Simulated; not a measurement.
# Tl (P6_3/mmc): further runs

One crystal, Tl, is run at these levels: BLYP+D3(BJ)-ATM, PBE, r2SCAN; tasks: band structure, electric field gradients, single point, equation of state.

All numbers are computed with an electronic-structure code; they aren't measurements. Logs are shortened: lines on timing, memory, paths and dates and some standing lists are left out, and cuts for length are marked.

### 1 The crystal as given

The structure is hexagonal, space group P6_3/mmc (No. 194). Conventional cell: a = 3.456 Å, b = 3.456 Å, c = 5.525 Å, α = 90.00°, β = 90.00°, γ = 120.00°. Around Tl (site symmetry -6m2) lie 12 Tl at 3.41 to 3.46 Å.

### 2 Band structure, BLYP+D3(BJ)-ATM, spin-orbit coupling, no magnetisation (volume scaled by 0.96)

Contents of input.yaml:

```yaml
crystal:
  lattice:
    - [3.4092915716, 0.0, 0.0]
    - [-1.7046457858, 2.9525331099, 0.0]
    - [0.0, 0.0, 5.4503286843]
  atoms:
    - { symbol: Tl, position: [0.6666666667, 0.3333333333, 0.75] }
    - { symbol: Tl, position: [0.3333333333, 0.6666666667, 0.25] }
hamiltonian:
  xc: blyp
  pseudopotentials: { kind: paw_fr }
  dispersion: d3bjatm
magnetization:
  noncollinear: true
  spin_orbit: true
kpoints:
  mp_grid: { grid: [9, 9, 5] }
  band_path:
    path:
      - [[0.0, 0.0, 0.0], [0.5, 0.0, 0.0], [0.3333333333, 0.3333333333, 0.0], [0.0, 0.0, 0.0], [0.0, 0.0, 0.5], [0.5, 0.0, 0.5], [0.3333333333, 0.3333333333, 0.5], [0.0, 0.0, 0.5]]
      - [[0.5, 0.0, 0.5], [0.5, 0.0, 0.0]]
      - [[0.3333333333, 0.3333333333, 0.0], [0.3333333333, 0.3333333333, 0.5]]
    npoints: 14
scf:
  occupations: { method: cold, width: 0.025 }
  n_extra_bands: 6
output:
  forces: true
  stress: true
  eigenvalues: true
  fatbands: true
  write_density: true
  write_potential: true
  elf: true
  volumetric_format: npy
```

Potentials or basis: built-in PAW.

The run is started by

```sh
> dft run input.yaml --threads 1 --pin off --max-ram 2560MiB --backend cpu --events-out ev --progress --plain --runs-dir out
```

Output:

```text
Warning: RAYON_NUM_THREADS=1 ignored (pool sized by the plan → 1); use --threads N
scf.n_extra_bands = 6 over 26 filled bands (N_el = 26.0): the run solves 32 bands
Engine: dft, x86_64-unknown-linux-gnu
Pseudopotentials: kind: paw_fr
Pseudopotential: Tl, paw_fr, valence charge 13, recommended cutoff 420 eV (normal), Tl.paw#standard-fr
Functional definition: BLYP
  parameter beta = 0.0042
  parameter a = 0.04918
  parameter b = 0.132
  parameter c = 0.2533
  parameter d = 0.349
  exchange = b88_x(beta = beta)
  correlation = lyp_c(a = a, b = b, c = c, d = d)
non-collinear run that drives no moment, with spin-orbit: no starting moment large enough to seed its density (crystal.atoms[].spin), no starting occupations that ask for one, no magnetisation constraint and no magnetic field, so the semilocal B_xc is pinned to zero
Crystal: 2 atoms, lattice volume = 54.863 Å³
Basis set: ecut = 420 eV, 1087 PW (Γ), exchange–correlation on 48×48×80 points (8 copies of the dense FFT grid, shifted against one another)
Bands: 32, of which v1, the nominal top of the filled ones, is band 26 counted from 1 (25 counted from 0)
Symmetry: 24 space group operations + 24 with time reversal
Magnetic group: BNS 194.264 (UNI 1494), of the structure as read, at distance tolerance 3.8e-5 Å
k-points: 36 of 405
Projection manifold: j_resolved (fully-relativistic pseudo-atomic orbitals)
Non-local potential: Tl, projectors of the file, l = 0: 2, l = 1: 4, l = 2: 4, l = 3: 2
PAW form: soft (Blöchl's): semilocal exchange-correlation on the pseudo side does not see the compensation charge
PAW frozen core: Tl, regenerated for the run's functional, and the local potential with it (the file was generated under x = pbe(κ = 0.804, μ = 0.2195149727645171), c = pbe(β = 0.06672455060314922))
PAW one-centre angular grid: Tl, 590 points (default); XC on 96 Gauss nodes
Initial density: superposition of atomic densities (chi_scale 0.1, normalization cell)
Initial wavefunctions: pseudopotential atomic-orbital guess
Functional: x = b88, c = lyp
SCF iter   1: F=—  HF=-23018.222833 eV  |F-HF|=—  |Δ(HF+E_count)|=         —  Δρ=1.43e-2  dr2=1.32e-1  dr2_m=0.00e0 (ungated)  ethr=3.10e-3  |M|=0.00e0 ∫|m|=0.00e0 μB  |m|>n=0.0e0 m-floor=0.0e0 τ_xc=0.0e0  β_m=0.30  ⟨swp⟩=6.6  Hψ=2860  notcnv=0
preconditioner: auto → none  [insulator: Δε(μ)=0.034 eV  Ē_g=12.756 eV  σ=0.025 eV  W_gap=0.84  n_scr=10 (ndim 8)  ℏωp=25.6 eV  f_vac=0.000  D(μ)=4.83/eV (n_scr^D=54)  ε∞_Penn≈5.0]
SCF iter   2: F=—  HF=-23018.170073 eV  |F-HF|=—  |Δ(HF+E_count)|=   5.28e-2  S|Δr|=    0.00e0  Δρ=6.31e-3  dr2=2.36e-2  dr2_m=0.00e0 (ungated)  ethr=5.08e-4  |M|=0.00e0 ∫|m|=0.00e0 μB  |m|>n=0.0e0 m-floor=0.0e0 τ_xc=0.0e0  β_m=0.41  ⟨swp⟩=2.7  Hψ=1236  notcnv=0  defer=64
SCF iter   3: F=—  HF=-23018.162768 eV  |F-HF|=—  |Δ(HF+E_count)|=   7.31e-3  S|Δr|=    0.00e0  Δρ=2.09e-3  dr2=9.99e-4  dr2_m=0.00e0 (ungated)  ethr=9.06e-5  |M|=0.00e0 ∫|m|=0.00e0 μB  |m|>n=0.0e0 m-floor=0.0e0 τ_xc=0.0e0  β_m=0.69  ⟨swp⟩=2.0  Hψ=1088  notcnv=0  defer=64
SCF iter   4: F=—  HF=-23018.163465 eV  |F-HF|=—  |Δ(HF+E_count)|=   6.97e-4  S|Δr|=    0.00e0  Δρ=1.35e-4  dr2=1.10e-5  dr2_m=0.00e0 (ungated)  ethr=3.84e-6  |M|=0.00e0 ∫|m|=0.00e0 μB  |m|>n=0.0e0 m-floor=0.0e0 τ_xc=0.0e0  β_m=0.71  ⟨swp⟩=3.0  Hψ=1070  notcnv=0  defer=64
SCF iter   5: F=—  HF=-23018.163465 eV  |F-HF|=—  |Δ(HF+E_count)|=   4.08e-7  S|Δr|=    0.00e0  Δρ=1.74e-5  dr2=1.21e-7  dr2_m=0.00e0 (ungated)  ethr=4.23e-8  |M|=0.00e0 ∫|m|=0.00e0 μB  |m|>n=0.0e0 m-floor=0.0e0 τ_xc=0.0e0  β_m=0.83  ⟨swp⟩=2.0  Hψ=1013  notcnv=0  defer=64
SCF iter   6: F=-23018.163465 eV  HF=-23018.163465 eV  |F-HF|=4.54e-9  |Δ(HF+E_count)|=   2.97e-7  S|Δr|=    0.00e0  Δρ=2.29e-6  dr2=2.50e-9  dr2_m=0.00e0 (ungated)  ethr=3.85e-10  |M|=0.00e0 ∫|m|=0.00e0 μB  |m|>n=0.0e0 m-floor=0.0e0 τ_xc=0.0e0  ⟨swp⟩=11.3  Hψ=3767  notcnv=0
SCF 1 converged in 6 iterations: F = -23018.163465 eV  dr2 = 2.50e-9
NSCF: frozen V_eff on 129 k-points
SCF converged after 6 iterations
Stability not checked: this state was not tested for a lower state beside it, because cold or Methfessel-Paxton smearing, or corrected tetrahedra, fill the levels in a way that the test cannot read (fill_not_monotonic; see scf.lower_state_search)
Magnetization: |M| = 0.0000 μB,  M = (+0.0000, +0.0000, +0.0000) μB
Absolute magnetization: 0.0000 μB (∫|m|)
  site 0: m = (+0.0000, +0.0000, +0.0000) μB, |m| = 0.0000 μB  (R = 1.39 Å)
  site 1: m = (+0.0000, +0.0000, +0.0000) μB, |m| = 0.0000 μB  (R = 1.39 Å)
Free energy (F): -23018.163465 eV
Harris-Foulkes:  -23018.163465 eV  (|F-HF|=4.54e-9)
Internal energy: -23018.163546 eV  (E = F + TS)
E sigma→0 (E₀):  -23018.163492 eV
Entropy (-TS):   0.000081 eV (0.041 meV/atom)
Fermi energy:    11.300796 eV
--- Per-component energies (eV) ---
  E_band       = 41.811098
  E_kinetic    = 669.556184
  E_local      = -1694.108524  (includes V_loc(G=0)·N_el)
  E_nonlocal   = 629.821837
  E_hartree    = 628.168282
  E_xc         = -457.376232
  E_vxc        = -280.521789  (∫ρ·V_xc dr)
  E_paw        = -20461.917329  (= ΣΔE_a)
  E_vpaw       = -539.274174  (= ΣTr[D̂ρ^β])
  E_aug_tail   = 0.000060  (compensation charges beyond the density's cutoff)
  E_ewald      = -2330.304628
  E_disp       = -1.729444  (pairwise vdW)
  E_core_change = -0.273751  (= ΣΔE_core)
  E_smearing   = 0.000081  (= −TS)
  E_closure    = 0.000000  (closes the sum)
  Σ components = -23018.163465   (vs F -23018.163465, Δ=0.00e0)
--- Forces (eV/Å), atoms counted from 1 ---
  atom   1  Tl     0.00000000     0.00000000     0.00000000
  atom   2  Tl     0.00000000    -0.00000000     0.00000000
  max |Σ_I F_I| component: 1.16e-18 eV/Å
--- Stress (GPa, compression-positive) ---
        3.343808       0.000000       0.000000
       -0.000000       3.343808       0.000000
        0.000000       0.000000       4.609727
  P = ⅓ Tr σ = 3.7658 GPa (37.658 kbar)
--- Band table (eV; the first three rows and the last of 36) ---
  k-point 0: bands = ["-1.3856", "-1.3856", "-1.3816", "-1.3816", "-1.3702", "-1.3702", "-1.3206", "-1.3206", "0.6968", "0.6968", "0.7472", "0.7472", "0.7602", "0.7602", "0.7649", "0.7649", "0.8309", "0.8309", "1.1537", "1.1537", "1.1639", "1.1639", "6.3180", "6.3180", "8.4662", "8.4662", "18.5534", "18.5534", "19.8095", "19.8095", "20.3138", "20.3138"]
  k-point 1: bands = ["-1.3835", "-1.3835", "-1.3736", "-1.3736", "-1.3720", "-1.3720", "-1.3215", "-1.3215", "0.6611", "0.6611", "0.6829", "0.6829", "0.8012", "0.8012", "0.8342", "0.8342", "0.8645", "0.8645", "1.1340", "1.1340", "1.3821", "1.3821", "4.9565", "4.9565", "10.2549", "10.2549", "18.7269", "18.7269", "19.0115", "19.0115", "20.5025", "20.5025"]
  k-point 2: bands = ["-1.3834", "-1.3834", "-1.3779", "-1.3779", "-1.3487", "-1.3487", "-1.3290", "-1.3290", "0.6303", "0.6303", "0.6333", "0.6333", "0.8515", "0.8515", "0.8663", "0.8663", "0.9507", "0.9507", "1.0538", "1.0538", "2.1064", "2.1064", "3.3214", "3.3214", "13.1481", "13.1481", "16.3265", "16.3265", "19.2295", "19.2295", "20.0271", "20.0271"]
  k-point 35: bands = ["-1.3583", "-1.3583", "-1.3571", "-1.3571", "-1.2876", "-1.2876", "-1.2479", "-1.2479", "0.6070", "0.6070", "0.7831", "0.7831", "0.8418", "0.8418", "0.9439", "0.9439", "0.9897", "0.9897", "1.1098", "1.1098", "7.2479", "7.2479", "7.2908", "7.2908", "10.3154", "10.3154", "10.6572", "10.6572", "11.2969", "11.2969", "12.4277", "12.4277"]
```

rho_z.tsv:

```text
# z_ang	rho[e/angstrom^3]	m_x[e/angstrom^3]	m_y[e/angstrom^3]	m_z[e/angstrom^3]	m_norm[e/angstrom^3]
# format = dft-planar-average/11
# lattice	3.409291572	0.000000000	0.000000000
# lattice	-1.704645786	2.952533110	0.000000000
# lattice	0.000000000	0.000000000	5.450328684
# sites	2
# site	81	1.704645786	0.984177703	4.087746513
# site	81	0.000000000	1.968355407	1.362582171
0.000000	1.121128e-1	0.000000e0	0.000000e0	0.000000e0	0.000000e0
0.136258	1.196894e-1	0.000000e0	0.000000e0	0.000000e0	0.000000e0
0.272516	1.443235e-1	0.000000e0	0.000000e0	0.000000e0	0.000000e0
0.408775	1.906797e-1	0.000000e0	0.000000e0	0.000000e0	0.000000e0
0.545033	2.653816e-1	0.000000e0	0.000000e0	0.000000e0	0.000000e0
0.681291	3.755238e-1	0.000000e0	0.000000e0	0.000000e0	0.000000e0
[... 32 lines left out ...]
5.177812	1.443235e-1	0.000000e0	0.000000e0	0.000000e0	0.000000e0
5.314070	1.196894e-1	0.000000e0	0.000000e0	0.000000e0	0.000000e0
```

It took 19 s on 1 thread of INTEL XEON PLATINUM 8581C at 2.30GHz (Emerald Rapids), shared host; peak memory 0.55 GiB.

Results:

```yaml
Free_energy: -23018.1635 eV
Pressure: 3.8 GPa
Band_gap_on_the_k_mesh: none (metal or under the smearing width)
```

Stress tensor (GPa, compression positive):
```
3.34 0.00 0.00
0.00 3.34 0.00
0.00 0.00 4.61
```

Levels at the corners of the path, in eV from the Fermi level:
```
point  band 22  band 23  band 24  band 25  band 26  band 27  band 28  band 29  band 30  band 31
    Γ   -10.14    -4.98    -4.98    -2.83    -2.83     7.25     7.25     8.51     8.51     9.01
    M    -5.70    -4.63    -4.63    -0.59    -0.59     0.23     0.23     1.69     1.69     4.15
    K    -4.56    -4.49    -4.49    -1.27    -1.27     1.31     1.31     2.43     2.43     2.58
    Γ   -10.14    -4.98    -4.98    -2.83    -2.83     7.25     7.25     8.51     8.51     9.01
    A    -8.65    -8.65    -8.65     3.43     3.43     3.43     3.43     8.29     8.29     8.29
    L    -4.61    -4.61    -4.61    -2.27    -2.27    -2.27    -2.27     5.28     5.28     5.28
    H    -3.98    -3.94    -3.94    -1.17    -1.17    -0.71    -0.71     0.16     0.16     0.79
    A    -8.65    -8.65    -8.65     3.43     3.43     3.43     3.43     8.29     8.29     8.29
    L    -4.61    -4.61    -4.61    -2.27    -2.27    -2.27    -2.27     5.28     5.28     5.28
    M    -5.70    -4.63    -4.63    -0.59    -0.59     0.23     0.23     1.69     1.69     4.15
    K    -4.56    -4.49    -4.49    -1.27    -1.27     1.31     1.31     2.43     2.43     2.58
    H    -3.98    -3.94    -3.94    -1.17    -1.17    -0.71    -0.71     0.16     0.16     0.79
```

Caveat: pairwise dispersion overbinds metals, which lowers pressure and volume; the PAW data sets come from PBE, with cores solved anew for the run's functional, which leaves a small shift of forces and pressure.

### 3 Electric field gradients, PBE, spin-orbit coupling, no magnetisation

Contents of input.yaml:

```yaml
crystal:
  lattice:
    - [3.456, 0.0, 0.0]
    - [-1.728, 2.9929837955, 0.0]
    - [0.0, 0.0, 5.525]
  atoms:
    - { symbol: Tl, position: [0.6666666667, 0.3333333333, 0.75] }
    - { symbol: Tl, position: [0.3333333333, 0.6666666667, 0.25] }
hamiltonian:
  xc: pbe
  pseudopotentials: { kind: paw_fr }
magnetization:
  noncollinear: true
  spin_orbit: true
kpoints:
  mp_grid: { grid: [9, 9, 5] }
scf:
  occupations: { method: methfessel_paxton, width: 0.01 }
output:
  forces: true
  stress: true
  eigenvalues: true
  efg: {}
```

Potentials or basis: built-in PAW.

The run is started by

```sh
> dft run input.yaml --threads 1 --pin off --max-ram 2560MiB --backend cpu --events-out ev --progress --plain --runs-dir out
```

Output:

```text
Warning: RAYON_NUM_THREADS=1 ignored (pool sized by the plan → 1); use --threads N
Engine: dft, x86_64-unknown-linux-gnu
Pseudopotentials: kind: paw_fr
Pseudopotential: Tl, paw_fr, valence charge 13, recommended cutoff 420 eV (normal), Tl.paw#standard-fr
Functional definition: PBE
  parameter kappa = 0.804
  parameter beta = 0.06672455060314922
  exchange = pbe_x(kappa = kappa, mu = beta*pi^2/3)
  correlation = pbe_c(beta = beta)
non-collinear run that drives no moment, with spin-orbit: no starting moment large enough to seed its density (crystal.atoms[].spin), no starting occupations that ask for one, no magnetisation constraint and no magnetic field, so the semilocal B_xc is pinned to zero
Crystal: 2 atoms, lattice volume = 57.149 Å³
Basis set: ecut = 420 eV, 1105 PW (Γ), exchange–correlation on 48×48×80 points (8 copies of the dense FFT grid, shifted against one another)
[... 41 lines left out ...]
  E_paw        = -20401.101101  (= ΣΔE_a)
  E_vpaw       = -544.722182  (= ΣTr[D̂ρ^β])
  E_aug_tail   = 0.000066  (compensation charges beyond the density's cutoff)
  E_ewald      = -2298.810164
  E_smearing   = -0.000123  (= −TS)
  E_closure    = 0.000000  (closes the sum)
  Σ components = -22959.862329   (vs F -22959.862329, Δ=0.00e0)
--- Forces (eV/Å), atoms counted from 1 ---
  atom   1  Tl     0.00000000    -0.00000000     0.00000000
  atom   2  Tl     0.00000000     0.00000000     0.00000000
  max |Σ_I F_I| component: 2.31e-18 eV/Å
--- Stress (GPa, compression-positive) ---
        2.468900       0.000000       0.000000
        0.000000       2.468900       0.000000
        0.000000       0.000000       3.608110
  P = ⅓ Tr σ = 2.8486 GPa (28.486 kbar)
--- PAW observables at the nuclei: V_zz in 10²¹ V/m², potentials from the cell's mean, atoms counted from 1 ---
  atom   1  Tl V_zz =    -3.112104   η = 0.0000   by run symmetry: allowed
            electrostatic potential = -17233.869773 V   contact ρ = none
  atom   2  Tl V_zz =    -3.112104   η = 0.0000   by run symmetry: allowed
            electrostatic potential = -17233.869773 V   contact ρ = none
--- Band table (eV; the first three rows and the last of 36) ---
  k-point 0: bands = ["-2.3425", "-2.3425", "-2.3387", "-2.3387", "-2.3274", "-2.3274", "-2.2755", "-2.2755", "-0.2481", "-0.2481", "-0.2028", "-0.2028", "-0.1935", "-0.1935", "-0.1863", "-0.1863", "-0.1272", "-0.1272", "0.1722", "0.1722", "0.4047", "0.4047", "5.3736", "5.3736", "7.4754", "7.4754", "17.4053", "17.4053", "18.6159", "18.6159", "19.1040", "19.1040", "20.7348", "20.7348"]
  k-point 1: bands = ["-2.3399", "-2.3399", "-2.3314", "-2.3314", "-2.3292", "-2.3292", "-2.2775", "-2.2775", "-0.2805", "-0.2805", "-0.2602", "-0.2602", "-0.1539", "-0.1539", "-0.1255", "-0.1255", "-0.0972", "-0.0972", "0.1451", "0.1451", "0.6255", "0.6255", "4.0644", "4.0644", "9.2027", "9.2027", "17.5731", "17.5731", "17.8129", "17.8129", "19.2901", "19.2901", "20.0683", "20.0683"]
  k-point 2: bands = ["-2.3394", "-2.3394", "-2.3345", "-2.3345", "-2.3075", "-2.3075", "-2.2871", "-2.2871", "-0.3070", "-0.3070", "-0.3038", "-0.3038", "-0.1073", "-0.1073", "-0.0953", "-0.0953", "-0.0199", "-0.0199", "0.0727", "0.0727", "1.3198", "1.3198", "2.4887", "2.4887", "12.0127", "12.0127", "15.1227", "15.1227", "18.0546", "18.0546", "18.8013", "18.8013", "19.8013", "19.8013"]
  k-point 35: bands = ["-2.3161", "-2.3161", "-2.3122", "-2.3122", "-2.2539", "-2.2539", "-2.2173", "-2.2173", "-0.3299", "-0.3299", "-0.1708", "-0.1708", "-0.1180", "-0.1180", "-0.0241", "-0.0241", "0.0137", "0.0137", "0.1236", "0.1236", "6.3058", "6.3058", "6.3452", "6.3452", "9.2843", "9.2843", "9.6024", "9.6024", "10.1880", "10.1880", "11.2799", "11.2799", "17.2905", "17.2905"]
```

It took 5.6 s on 1 thread of INTEL XEON PLATINUM 8581C at 2.30GHz (Emerald Rapids), shared host; peak memory 0.59 GiB.

What came out:

```yaml
Free_energy: -22959.8623 eV
Pressure: 2.8 GPa
Band_gap_on_the_k_mesh: none (metal or under the smearing width)
```

Stress tensor (GPa, compression positive):
```
2.47 0.00 0.00
0.00 2.47 0.00
0.00 0.00 3.61
```

### 4 Single point, r2SCAN, spin-orbit coupling, no magnetisation, 26.86 Å³/atom (volume scaled by 0.94)

Contents of input.yaml:

```yaml
crystal:
  lattice:
    - [3.3854495917, 0.0, 0.0]
    - [-1.6927247959, 2.9318853497, 0.0]
    - [0.0, 0.0, 5.4122132507]
  atoms:
    - { symbol: Tl, position_ang: [1.692724796, 0.977295116, 4.059159938] }
    - { symbol: Tl, position_ang: [0.0, 1.954590233, 1.353053313] }
hamiltonian:
  xc: r2scan
  pseudopotentials: { kind: paw_fr }
magnetization:
  noncollinear: true
  spin_orbit: true
kpoints:
  mp_grid: { grid: [9, 9, 5] }
scf:
  occupations: { method: fermi_dirac, width: 0.01 }
output:
  forces: true
  stress: true
  eigenvalues: true
```

The run is started by

```sh
> dft run input.yaml --threads 1 --pin off --max-ram 2560MiB --backend cpu --events-out ev --progress --plain --runs-dir out
```

Wall time 9.7 s (1 thread of INTEL XEON PLATINUM 8581C at 2.30GHz (Emerald Rapids), shared host); peak memory 0.61 GiB.

The run converged. Its results:

- Free energy: -22851.2760 eV
- Pressure: 4.5 GPa
- Band gap on the k mesh: none (metal or under the smearing width)

Caveat: the PAW data sets come from PBE, with cores solved anew for the run's functional, which leaves a small shift of forces and pressure.

### 5 Single point, r2SCAN, spin-orbit coupling, no magnetisation, 27.43 Å³/atom (volume scaled by 0.96)

Contents of input.yaml:

```yaml
crystal:
  lattice:
    - [3.4092915716, 0.0, 0.0]
    - [-1.7046457858, 2.9525331099, 0.0]
    - [0.0, 0.0, 5.4503286843]
  atoms:
    - { symbol: Tl, position_ang: [1.704645786, 0.984177703, 4.087746513] }
    - { symbol: Tl, position_ang: [0.0, 1.968355407, 1.362582171] }
hamiltonian:
  xc: r2scan
  pseudopotentials: { kind: paw_fr }
magnetization:
  noncollinear: true
  spin_orbit: true
kpoints:
  mp_grid: { grid: [9, 9, 5] }
scf:
  occupations: { method: fermi_dirac, width: 0.01 }
output:
  forces: true
  stress: true
  eigenvalues: true
```

The run is started by

```sh
> dft run input.yaml --threads 1 --pin off --max-ram 2560MiB --backend cpu --events-out ev --progress --plain --runs-dir out
```

Run time: 9.8 s. Hardware: 1 thread of INTEL XEON PLATINUM 8581C at 2.30GHz (Emerald Rapids), shared host; peak memory 0.61 GiB.

Results (log left out):

- Free energy: -22851.3040 eV
- Pressure: 3.4 GPa
- Band gap on the k mesh: none (metal or under the smearing width)

Caveat: the PAW data sets come from PBE, with cores solved anew for the run's functional, which leaves a small shift of forces and pressure.

### 6 Single point, r2SCAN, spin-orbit coupling, no magnetisation, 28.00 Å³/atom (volume scaled by 0.98)

Contents of input.yaml:

```yaml
crystal:
  lattice:
    - [3.4328046702, 0.0, 0.0]
    - [-1.7164023351, 2.9728960507, 0.0]
    - [0.0, 0.0, 5.4879183458]
  atoms:
    - { symbol: Tl, position_ang: [1.716402335, 0.99096535, 4.115938759] }
    - { symbol: Tl, position_ang: [0.0, 1.981930701, 1.371979586] }
hamiltonian:
  xc: r2scan
  pseudopotentials: { kind: paw_fr }
magnetization:
  noncollinear: true
  spin_orbit: true
kpoints:
  mp_grid: { grid: [9, 9, 5] }
scf:
  occupations: { method: fermi_dirac, width: 0.01 }
output:
  forces: true
  stress: true
  eigenvalues: true
```

Potentials or basis: built-in PAW.

The run is started by

```sh
> dft run input.yaml --threads 1 --pin off --max-ram 2560MiB --backend cpu --events-out ev --progress --plain --runs-dir out
```

Run time: 11 s. Hardware: 1 thread of INTEL XEON PLATINUM 8581C at 2.30GHz (Emerald Rapids), shared host; peak memory 0.66 GiB.

The run converged. Its results:

```yaml
Free_energy: -22851.3246 eV
Pressure: 2.4 GPa
Band_gap_on_the_k_mesh: none (metal or under the smearing width)
```

Caveat: the PAW data sets come from PBE, with cores solved anew for the run's functional, which leaves a small shift of forces and pressure.

(Part 1 of 2 ends here.)
